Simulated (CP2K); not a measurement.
# PbO (Litharge) (P4/nmm) in CP2K: single point with PBE

Aim: the single point of PbO (Litharge) with PBE.

All numbers are computed with CP2K 2026.2; they aren't measurements. Logs are shortened: lines on timing, memory, paths and dates and some standing lists are left out, and cuts for length are marked.

### Step 1. The crystal as given

The structure is tetragonal, space group P4/nmm (No. 129). Conventional cell: a = 3.990 Å, b = 3.990 Å, c = 5.010 Å, α = 90.00°, β = 90.00°, γ = 90.00°. Around Pb (site symmetry 4mm) lie 4 O at 2.33 Å. O (site symmetry -4m2) is surrounded by 4 Pb at 2.33 Å.

### Step 2. Single point, PBE

The input, pbo_scf.inp:

```
&GLOBAL
  PROJECT pbo_scf
  RUN_TYPE ENERGY_FORCE
  PRINT_LEVEL LOW
&END GLOBAL
&FORCE_EVAL
  METHOD QS
  STRESS_TENSOR ANALYTICAL
  &DFT
    BASIS_SET_FILE_NAME BASIS_MOLOPT_UZH
    POTENTIAL_FILE_NAME POTENTIAL_UZH
    &MGRID
      CUTOFF 600
      REL_CUTOFF 60
      NGRIDS 5
    &END MGRID
    &QS
      METHOD GPW
      EPS_DEFAULT 1.0E-10
    &END QS
    &KPOINTS
      SCHEME MONKHORST-PACK 7 7 6
      GAMMA_CENTERED T
      SYMMETRY T
      SYMMETRY_BACKEND SPGLIB
    &END KPOINTS
    &SCF
      SCF_GUESS ATOMIC
      EPS_SCF 1.0E-6
      MAX_SCF 100
      ADDED_MOS 14
      CHOLESKY OFF
      EPS_EIGVAL 1.0E-7
      &DIAGONALIZATION ON
        ALGORITHM STANDARD
      &END DIAGONALIZATION
      &MIXING ON
        METHOD BROYDEN_MIXING
        ALPHA 0.4
        BETA 1.5
        NBUFFER 8
      &END MIXING
      &SMEAR ON
        METHOD GAUSSIAN
        SIGMA [eV] 0.05
      &END SMEAR
    &END SCF
    &XC
      &XC_FUNCTIONAL PBE
      &END XC_FUNCTIONAL
    &END XC
    &PRINT
      &KPOINTS ON
      &END KPOINTS
      &MULLIKEN ON
      &END MULLIKEN
      &MO ON
        ENERGIES T
        OCCUPATION_NUMBERS T
        &EACH
          QS_SCF 0
        &END EACH
        ADD_LAST NUMERIC
      &END MO
      &LOWDIN ON
      &END LOWDIN
      &HIRSHFELD ON
        SHAPE_FUNCTION DENSITY
      &END HIRSHFELD
    &END PRINT
  &END DFT
  &SUBSYS
    &CELL
      A 3.9900000000 0.0000000000 0.0000000000
      B 0.0000000000 3.9900000000 0.0000000000
      C 0.0000000000 0.0000000000 5.0100000000
      PERIODIC XYZ
    &END CELL
    &COORD
      Pb  1.9950000000 0.0000000000 3.8076000000
      Pb  0.0000000000 1.9950000000 1.2024000000
      O   1.9950000000 1.9950000000 0.0000000000
      O   0.0000000000 0.0000000000 0.0000000000
    &END COORD
    &KIND Pb
      BASIS_SET TZVP-MOLOPT-PBE-GTH-q4
      POTENTIAL GTH-PBE-q4
    &END KIND
    &KIND O
      BASIS_SET TZVP-MOLOPT-PBE-GTH-q6
      POTENTIAL GTH-PBE-q6
    &END KIND
    &PRINT
      &ATOMIC_COORDINATES ON
      &END ATOMIC_COORDINATES
      &CELL ON
      &END CELL
    &END PRINT
  &END SUBSYS
  &PRINT
    &FORCES ON
    &END FORCES
    &STRESS_TENSOR ON
    &END STRESS_TENSOR
  &END PRINT
&END FORCE_EVAL
```

Potentials or basis: POTENTIAL_UZH Pb GTH-PBE-q4, O GTH-PBE-q6; TZVP-MOLOPT-PBE-GTH basis.

Run with:

```bash
OMP_NUM_THREADS=1 cp2k.psmp -i pbo_scf.inp -o pbo_scf.out
```

pbo_scf.out:

```text

 CP2K| version string:                                       CP2K version 2026.2
 CP2K| Input file name                                               pbo_scf.inp

 GLOBAL| Force Environment number                                              1
 GLOBAL| Basis set file name                                    BASIS_MOLOPT_UZH
 GLOBAL| Potential file name                                       POTENTIAL_UZH
 GLOBAL| MM Potential file name                                     MM_POTENTIAL
 GLOBAL| Coordinate file name                                      __STD_INPUT__
 GLOBAL| Method name                                                        CP2K
 GLOBAL| Project name                                                    pbo_scf
 GLOBAL| Run type                                                   ENERGY_FORCE
 GLOBAL| FFT library                                                       FFTW3
 GLOBAL| Diagonalization library                                       ScaLAPACK
 GLOBAL| Cholesky decomposition library                                ScaLAPACK
 GLOBAL| DGEMM library                                                      BLAS
 GLOBAL| Direct generalized diagonalization requested                          F
 GLOBAL| Matrix multiplication library                                 ScaLAPACK
 GLOBAL| Global print level                                                  LOW
 GLOBAL| Total number of message passing processes                             1
 GLOBAL| Number of threads for this process                                    1
 GLOBAL| CPU model name                                                  UNKNOWN

 CELL| Volume [angstrom^3]:                                            79.759701
 CELL| Vector a [angstrom]:       3.990     0.000     0.000   |a| =     3.990000
 CELL| Vector b [angstrom]:       0.000     3.990     0.000   |b| =     3.990000
 CELL| Vector c [angstrom]:       0.000     0.000     5.010   |c| =     5.010000
 CELL| Angle (b,c), alpha [degree]:                                    90.000000
 CELL| Angle (a,c), beta  [degree]:                                    90.000000
 CELL| Angle (a,b), gamma [degree]:                                    90.000000
 CELL| Numerically orthorhombic:                                             YES
 CELL| Periodicity                                                           XYZ

 CELL_REF| Volume [angstrom^3]:                                        79.759701
 CELL_REF| Vector a [angstrom     3.990     0.000     0.000   |a| =     3.990000
 CELL_REF| Vector b [angstrom     0.000     3.990     0.000   |b| =     3.990000
 CELL_REF| Vector c [angstrom     0.000     0.000     5.010   |c| =     5.010000
 CELL_REF| Angle (b,c), alpha [degree]:                                90.000000
 CELL_REF| Angle (a,c), beta  [degree]:                                90.000000
 CELL_REF| Angle (a,b), gamma [degree]:                                90.000000
 CELL_REF| Numerically orthorhombic:                                         YES
 CELL_REF| Periodicity                                                       XYZ

[... 9 lines left out ...]

  Total number of            - Atomic kinds:                                   2
                             - Atoms:                                          4
                             - Shell sets:                                     4
                             - Shells:                                        28
                             - Primitive Cartesian functions:                 18
                             - Cartesian basis functions:                     72
                             - Spherical basis functions:                     68

  Maximum angular momentum of- Orbital basis functions:                        2
                             - Local part of the GTH pseudopotential:          2
                             - Non-local part of the GTH pseudopotential:      4

 MODULE QUICKSTEP: ATOMIC COORDINATES IN ANGSTROM

   Atom Kind Element         X             Y             Z       Z(eff)     Mass
      1    1 Pb   82      1.995000      0.000000      3.807600   4.0000 207.2000
      2    1 Pb   82      0.000000      1.995000      1.202400   4.0000 207.2000
      3    2 O     8      1.995000      1.995000      0.000000   6.0000  15.9994
      4    2 O     8      0.000000      0.000000      0.000000   6.0000  15.9994

 SCF PARAMETERS         Density guess:                                    ATOMIC
                        --------------------------------------------------------
                        max_scf:                                             100
[... 7 lines left out ...]
                        --------------------------------------------------------
                        level_shift [a.u.]:                             0.000000
                        added MOs                                        14    0
                        --------------------------------------------------------
                        Mixing method:                            BROYDEN_MIXING
                                                charge density mixing in g-space
                        --------------------------------------------------------
                        Smear method:                                   GAUSSIAN
                        Smearing width (sigma) [a.u.]:                  1.84E-03
[... 57 lines left out ...]
 *******************************************************************************

 Extrapolation method: initial_guess

 Number of electrons:                                                         20
 Number of occupied orbitals:                                                 10
 Number of molecular orbitals:                                                24

 Number of orbital functions:                                                 68
 Number of independent orbital functions:                                     68

 SCF WAVEFUNCTION OPTIMIZATION

  Step     Update method      Time    Convergence         Total energy    Change
  ------------------------------------------------------------------------------
     1 NoMix/Diag. 0.40E+00    1.3     0.73873377       -39.1500171422 -3.92E+01
     2 Broy./Diag. 0.40E+00    1.1     0.12307095       -35.0260643468  4.12E+00
     3 Broy./Diag. 0.40E+00    1.1     0.08628820       -38.3700785671 -3.34E+00
     4 Broy./Diag. 0.40E+00    1.1     0.03568987       -39.1346279078 -7.65E-01
     5 Broy./Diag. 0.40E+00    1.1     0.03068945       -38.8406427441  2.94E-01
     6 Broy./Diag. 0.40E+00    1.1     0.01244968       -39.1969031730 -3.56E-01
     7 Broy./Diag. 0.40E+00    1.1     0.00904175       -39.0379614049  1.59E-01
     8 Broy./Diag. 0.40E+00    1.1     0.00365066       -39.1193862330 -8.14E-02
     9 Broy./Diag. 0.40E+00    1.1     0.00236098       -39.1288594273 -9.47E-03
    10 Broy./Diag. 0.40E+00    1.2     0.00097037       -39.1528136031 -2.40E-02
    11 Broy./Diag. 0.40E+00    1.2     0.00018052       -39.1539753155 -1.16E-03
    12 Broy./Diag. 0.40E+00    1.2     0.00019947       -39.1556371496 -1.66E-03
    13 Broy./Diag. 0.40E+00    1.2     0.00004610       -39.1554823368  1.55E-04
    14 Broy./Diag. 0.40E+00    1.1     0.00002595       -39.1554098069  7.25E-05
    15 Broy./Diag. 0.40E+00    1.2     0.00000961       -39.1553534894  5.63E-05
    16 Broy./Diag. 0.40E+00    1.1     0.00000258       -39.1553362633  1.72E-05
    17 Broy./Diag. 0.40E+00    1.1     0.00000248       -39.1553148205  2.14E-05
    18 Broy./Diag. 0.40E+00    1.1     0.00000138       -39.1553149729 -1.52E-07
    19 Broy./Diag. 0.40E+00    1.1     0.00000061       -39.1553152745 -3.02E-07

  *** SCF run converged in    19 steps ***

  Electronic density on regular grids:        -19.9999999999        0.0000000001
  Core density on regular grids:               19.9999999955       -0.0000000045
  Total charge density on r-space grids:       -0.0000000044
  Total charge density g-space grids:          -0.0000000044

  Overlap energy of the core charge distribution:               0.00000000386168
  Self energy of the core charge distribution:                -97.34006000739963
  Core Hamiltonian energy:                                     26.56044140709147
  Hartree energy:                                              40.67770343735729
  Exchange-correlation energy:                                 -9.05340011545465
  Smearing free energy correction:                             -0.00000000000000
  Fermi energy:                                                 0.16093343255005

  Total energy:                                               -39.15531527454383
  Total energy (extrapolated to sigma->0):                    -39.15531527454383

 MO| EIGENVALUES AND OCCUPATION NUMBERS FOR K POINT 1
 MO|
 MO|  Index      Eigenvalue [a.u.]        Eigenvalue [eV]             Occupation
 MO|      1              -0.501231             -13.639193               2.000000
 MO|      2              -0.497231             -13.530351               2.000000
 MO|      3              -0.170740              -4.646074               2.000000
 MO|      4              -0.165561              -4.505138               2.000000
 MO|      5              -0.020125              -0.547619               2.000000
 MO|      6              -0.006960              -0.189384               2.000000
[... 419 lines left out ...]
 MO|     23               0.792999              21.578596               0.000000
 MO|     24               0.821175              22.345308               0.000000
 MO| Sum:                                                              20.000000
 MO| E(Fermi):            0.160933 a.u.          4.379221 eV
 MO| Band gap:            0.159788 a.u.          4.348055 eV

 [... the levels of further k-points ...]

 !-----------------------------------------------------------------------------!
                     Mulliken Population Analysis

 #  Atom  Element  Kind  Atomic population                           Net charge
       1     Pb       1          2.808526                              1.191474
       2     Pb       1          2.808526                              1.191474
       3     O        2          7.191474                             -1.191474
       4     O        2          7.191474                             -1.191474
 # Total charge                             20.000000                 -0.000000

 !-----------------------------------------------------------------------------!

 !-----------------------------------------------------------------------------!
                           Hirshfeld Charges

  #Atom  Element  Kind  Ref Charge     Population                    Net charge
      1       Pb     1       4.000          3.638                         0.362
      2       Pb     1       4.000          3.638                         0.362
      3       O      2       6.000          6.362                        -0.362
      4       O      2       6.000          6.362                        -0.362

  Total Charge                                                           -0.000
 !-----------------------------------------------------------------------------!

 LOWDIN POPULATION ANALYSIS

 #  Atom  Element  Kind  Atomic population                           Net charge
       1     Pb       1          3.587078                              0.412922
       2     Pb       1          3.587078                              0.412922
       3     O        2          6.412922                             -0.412922
       4     O        2          6.412922                             -0.412922
 # Total charge                             20.000000                 -0.000000

 ENERGY| Total FORCE_EVAL ( QS ) energy [hartree]            -39.155314385777992

 FORCES| Atomic forces [hartree/bohr]
 FORCES|   Atom     x               y               z               |f|
 FORCES|      1 -2.59473975E-12  2.14291578E-12 -4.65949342E-03   4.65949342E-03
 FORCES|      2 -4.35741107E-13  5.25478705E-14  4.65949362E-03   4.65949362E-03
 FORCES|      3 -1.53502586E-10 -1.75164868E-10 -2.24008326E-10   3.23149354E-10
 FORCES|      4  1.76548703E-10  1.54517870E-10  3.43825288E-10   4.16246376E-10
 FORCES| Sum     2.00156362E-11 -1.84515342E-11  3.17517901E-10
 FORCES| Total atomic force                                       3.18682761E-10

 STRESS| Analytical stress tensor [bar]
 STRESS|                        x                   y                   z
 STRESS|      x        5.66288582363E+04   7.11343820613E-05   3.32677580648E-05
 STRESS|      y        7.11343820613E-05   5.66288558079E+04  -3.29317797029E-05
 STRESS|      z        3.32677580648E-05  -3.29317797029E-05   3.57290066810E+04
 STRESS| 1/3 Trace                                             4.96622402417E+04
 STRESS| Determinant                                           1.14576759301E+14

 STRESS| Eigenvectors and eigenvalues of the analytical stress tensor [bar]
 STRESS|                        1                   2                   3
 STRESS| Eigenvalues   3.57290066810E+04   5.66288558058E+04   5.66288582383E+04
 STRESS|      x          -0.000000001592     -0.029255933093      0.999571953578
 STRESS|      y           0.000000001576      0.999571953578      0.029255933093
 STRESS|      z           1.000000000000     -0.000000001622      0.000000001545
```

It took 25 s on 1 thread of Arm Neoverse V1, shared host; peak memory 0.36 GiB.

Results:

```
Free energy            : -1065.4703 eV
Pressure               : 5.0 GPa
Largest force          : 0.240 eV/Å
Band gap on the k mesh : 1.19 eV, indirect (least direct gap 2.22 eV)
Mulliken charges       : Pb +1.19; O -1.19 e
Hirshfeld charges      : Pb +0.36; O -0.36 e
```

Forces in eV/Å, atoms in the order of the input:
```
Pb   0.000  0.000 -0.240
Pb   0.000  0.000  0.240
O    0.000  0.000  0.000
O    0.000  0.000  0.000
```

Stress tensor (GPa, compression positive):
```
5.66 0.00 0.00
0.00 5.66 0.00
0.00 0.00 3.57
```

Levels at points of the mesh, in eV from the valence-band top:
```csv
k point,band 6,band 7,band 8,band 9,band 10,band 11,band 12,band 13,band 14,band 15
"(0.00, 0.00, 0.00)",-4.40,-1.82,-1.63,-1.63,0.00,2.46,5.53,5.53,5.73,6.85
"(0.00, 0.00, 0.50)",-4.25,-1.89,-1.67,-1.67,-1.06,2.15,3.91,3.91,4.26,8.86
```

Caveat: Mulliken charges move with the basis; spin-orbit coupling is left out, which as a rule narrows the gap of such compounds by several tenths of an eV; an odd mesh through Γ misses points on the zone boundary, where band edges often lie; the basis of atomic orbitals isn't converged, which shifts pressures, moduli and gaps.
